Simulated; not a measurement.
A crystal relaxed with r2SCAN in a PAW code has space group Cmmm (No. 65) and a = 5.965 Å, b = 8.440 Å, c = 2.987 Å.

```
atom  site       x       y       z
  Mg    2b  0.5000  0.0000  0.0000
  Mg    4f  0.2500  0.2500  0.5000
  Xx    2a  0.0000  0.0000  0.0000
   O    4i  0.5000  0.2474  0.0000
   O    4h  0.7452  0.0000  0.5000
```

With r2SCAN the valence top lies at T and the conduction bottom at Γ, 4.21 eV higher; the smallest vertical gap, at Γ, is 4.24 eV. HSE06 gives an indirect gap of 5.29 eV, from S to Γ; the least direct gap is 5.34 eV at Γ. With PBE the valence top lies at T and the conduction bottom at Γ, 3.45 eV higher; the smallest vertical gap, at Γ, is 3.48 eV. Meshes: r2SCAN 6×6×8, HSE06 4×4×6, PBE 6×6×8. r2SCAN's ε∞ is 3.3 along x and y, 3.4 along z.

Q: Which element is Xx?
A. Zn
B. Hg
C. Cd

A: A. Xx is Zn: an 8-atom cell of Mg₃ZnO₄ (Cmmm) from a materials database. Around Mg lie 6 O at 2.09 Å; around Mg lie 6 O at 2.11 Å; around Zn lie 6 O at 2.13 Å; around O lie 5 Mg at 2.09–2.11 Å and 1 Zn at 2.13 Å; around O lie 4 Mg at 2.09–2.11 Å and 2 Zn at 2.13 Å.

Calculated for a static, non-magnetic cell.

The meshes of the hybrids are coarse, so their gaps aren't converged to the digits shown.

Run times: 7 timed runs behind this (inputs of 8 atoms) took 8.7 s to 3.4 min of wall time each (median 60 s), on 4 threads of Intel Xeon at 2.5 GHz (Skylake/Cascade Lake). Among them: PBE band structure, 8.7 s; r2SCAN single point, 14 s; r2SCAN relaxation, 60 s; HSE06 single point, 3.3 min. Each time covers all that its run computed. The hosts were shared with other jobs. The program was a development build.
